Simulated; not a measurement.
ZrO2:

```xyz
12
Lattice="5.2600 0.0000 0.0000 0.0000 5.0680 0.0000 0.0000 0.0000 5.0770" Properties=species:S:1:pos:R:3 pbc="T T T"
Zr    2.7878    3.7148    1.2692
Zr    2.4722    1.3532    3.8077
Zr    0.1578    1.3532    1.2692
Zr    5.1022    3.7148    3.8077
O     3.8345    2.3465    2.5385
O     1.4255    2.7215    0.0000
O     1.2045    2.7215    2.5385
O     4.0555    2.3465    0.0000
O     4.5289    4.7234    2.0003
O     0.7311    0.3446    4.5388
O     1.8989    0.3446    2.0003
O     3.3611    4.7234    4.5388
```

Measurements of this composition are mostly on another form, of space group No. 14.

* Program: an electronic-structure code
* Task: relaxation of cell and atoms
* Functional: PBE
* Dispersion: D3(BJ)-ATM
* Potentials or basis: built-in PAW
* Cutoff: 420 eV (not typed: the program's choice for these potentials)
* k mesh: 5 × 5 × 5
* Occupations: fermi-dirac, width 0.05 eV
* Spin: no spin polarisation

At the start: volume 11.28 Å³/atom.

Task: How do energy, volume and symmetry change on relaxing?

Result: It ends after 9 steps and the volume is 11.41 Å³/atom (+1.1 %); space group Pca2_1 (No. 29, to 0.05 Å).

Step by step:
```csv
step,energy change (eV),largest force (eV/Å),volume (Å³)
1,0.0000,0.2386,135.34
2,-0.0175,0.0962,137.31
3,-0.0218,0.0763,137.09
4,-0.0229,0.1164,136.83
5,-0.0253,0.0270,136.74
6,-0.0250,0.0048,136.83
7,-0.0317,0.0050,136.83
8,-0.0315,0.0008,136.89
9,-0.0317,0.0008,136.89
```

Final structure:
```
Zr O
1.0
     5.29051    0.00000    0.00000
     0.00000    5.07374    0.00000
     0.00000    0.00000    5.09954
Zr O
4 8
Direct
  0.53100 0.73332 0.25216
  0.46900 0.26668 0.75216
  0.03100 0.26668 0.25216
  0.96900 0.73332 0.75216
  0.73021 0.46241 0.50003
  0.26979 0.53759 0.00003
  0.23021 0.53759 0.50003
  0.76979 0.46241 0.00003
  0.86688 0.93120 0.39181
  0.13312 0.06880 0.89181
  0.36688 0.06880 0.39181
  0.63312 0.93120 0.89181
```

Caveat: the plane-wave basis is chosen anew once the cell has moved, so the energies of steps on either side of that aren't comparable; the pressure holds a Pulay correction of +0.7 GPa for the finite cutoff.

Time and hardware: the run behind this (12 atoms in its input) took 55 s on 4 threads of Arm Neoverse V2, with a peak memory of 0.55 GiB. Command: `dft run input.yaml --threads 4 --pin off --max-ram 11264MiB --backend cpu --events-out ev --progress --plain --runs-dir out`. The host was shared, so the time is rough. The program was a development build.
